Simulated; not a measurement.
# LaIr2Si2 (ThCr2Si2-type structure)

**What was measured.** A cell as deposited of tetragonal LaIr2Si2 (space group I4/mmm), temperature not stated, from the Crystallography Open Database (1984), has a, c = 4.094, 10.248 Å and 17.18 Å³/atom.

Level of theory: DFT, r²SCAN, scalar-relativistic, no spin polarisation; plane waves to 500 eV with PAW datasets, Γ-centred 10×10×10 mesh, 0.05 eV Gaussian smearing; PAW files: the program's generated set soft_2.

```cif
data_structure
_symmetry_space_group_name_H-M 'I4/mmm'
_symmetry_Int_Tables_number 139
_cell_length_a 4.1279
_cell_length_b 4.1279
_cell_length_c 10.3622
_cell_angle_alpha 90.000
_cell_angle_beta 90.000
_cell_angle_gamma 90.000
_cell_volume 176.57
loop_
_atom_site_label
_atom_site_type_symbol
_atom_site_symmetry_multiplicity
_atom_site_Wyckoff_symbol
_atom_site_fract_x
_atom_site_fract_y
_atom_site_fract_z
_atom_site_occupancy
La1 La 2 a 0.00000 0.00000 0.00000 1
Ir1 Ir 4 d 0.00000 0.50000 0.25000 1
Si1 Si 4 e 0.00000 0.00000 0.37041 1
```

The start was a prototype's sites filled with these elements; the Crystallography Open Database holds the compound in this structure.

The cell above was scaled in volume, and shape and atoms were relaxed at each volume within its symmetry. Energies are counted from the cell above.

```csv
V (Å³/atom),ΔE (meV/atom),P from the stress (GPa)
16.950,14.36,6.79
17.303,3.45,3.18
17.657,0.00,-0.01
18.010,3.08,-2.74
18.363,11.78,-5.09
18.893,33.47,-7.88
```

Do the energies and the pressures agree? Compare −ΔE/ΔV between neighbouring points (1 meV/Å³ = 0.1602 GPa) with the mean of their pressures.

| interval (Å³/atom) | −ΔE/ΔV (GPa) | mean P (GPa) |
| --- | --- | --- |
| 16.95 to 17.30 | 4.9 | 5.0 |
| 17.30 to 17.66 | 1.6 | 1.6 |
| 17.66 to 18.01 | -1.4 | -1.4 |
| 18.01 to 18.36 | -4.0 | -3.9 |
| 18.36 to 18.89 | -6.6 | -6.5 |
They differ by 0.08 GPa at most.

What do the two routes give for V0, B0 and B0′?

A third-order Birch–Murnaghan fit of the energies: V0 = 17.66 Å³/atom, B0 = 147 GPa, B0′ = 6.5. A polynomial of P in ln V, with B = −dP/d ln V at P = 0: V0 = 17.66 Å³/atom, B0 = 148 GPa, B0′ = 6.2. B0′ isn't converged to its last digit.

B0·V0 = 147.0 GPa × 17.66 Å³ = 16.20 eV/atom sets the scale: near the minimum ΔE ≈ ½ B0 V0 x², with x = V/V0 − 1, and a pressure of 1.5 GPa squeezes the volume by about 1 %. At the ends of the curve: x = −4.0 % predicts 13.0 meV/atom and the run gives 14.4; x = +7.0 % predicts 39.7 meV/atom and the run gives 33.5. The curve is steeper than the parabola on the compressed side and flatter on the expanded side: the bulk modulus rises with pressure.

**Comparison.** The computed cell (4.128, 10.362 Å, 17.66 Å³/atom) differs from the database's by +2.8 % in volume, about +0.9 % in length. The static lattice lacks zero-point motion and thermal expansion, roughly 0.5 to 1.2 % in volume at 300 K (room temperature assumed) by Grüneisen's rule, γ·3k_BT/(B0·V0) with γ of 1 to 2.5, so this level's own overestimate is larger than the figure, nearer 3.3 to 4.0 %. Spin–orbit coupling, left out, also moves the volume of such heavy elements' compounds.

Scalar-relativistic only: spin–orbit splittings of the heavy atoms' levels are missing. The cell is a metal with an odd number of electrons, and spin polarisation wasn't tried.

The energies and stresses describe the same smooth minimum, with a bulk modulus near 147 GPa, so LaIr2Si2 is a fairly stiff intermetallic in this structure. The relaxed geometry suggests why: the Ir–Si contacts are short, as expected for covalent overlap of Ir 5d with Si 3p states, whereas the Si–Si contact between layers is clearly longer than a normal single bond and probably adds only weak bonding. Resistance to compression therefore likely comes mainly from the Ir–Si framework, with La acting largely as an electropositive donor and spacer. The stiffening under pressure reflects short-range repulsion growing faster than the bonding gain.

Both axes come out too long, c slightly more than a, so the excess volume is a general expansion and not the breaking of one particular contact. The functional's description of the metallic and covalent bonding may contribute, alongside the missing spin–orbit coupling. The curve establishes a minimum against volume and symmetry-preserving relaxation, but not a preference over the competing CaBe2Ge2-type arrangement, in which half of the Ir and Si sites are exchanged.

Wall time of the runs with 5 atoms in the input, where recorded: r2SCAN fixed-volume relaxation (5 runs), 40 to 48 s each; r2SCAN single point, 52 s. They ran on 4 threads of Arm Neoverse V2. Launch command: `dft run input.yaml --threads 4 --pin off --max-ram 8192MiB --backend cpu --events-out ev --progress --plain --runs-dir out`. The times give a sense of scale, and aren't a controlled comparison. The hosts were shared, so the times are rough. The program was a development build.
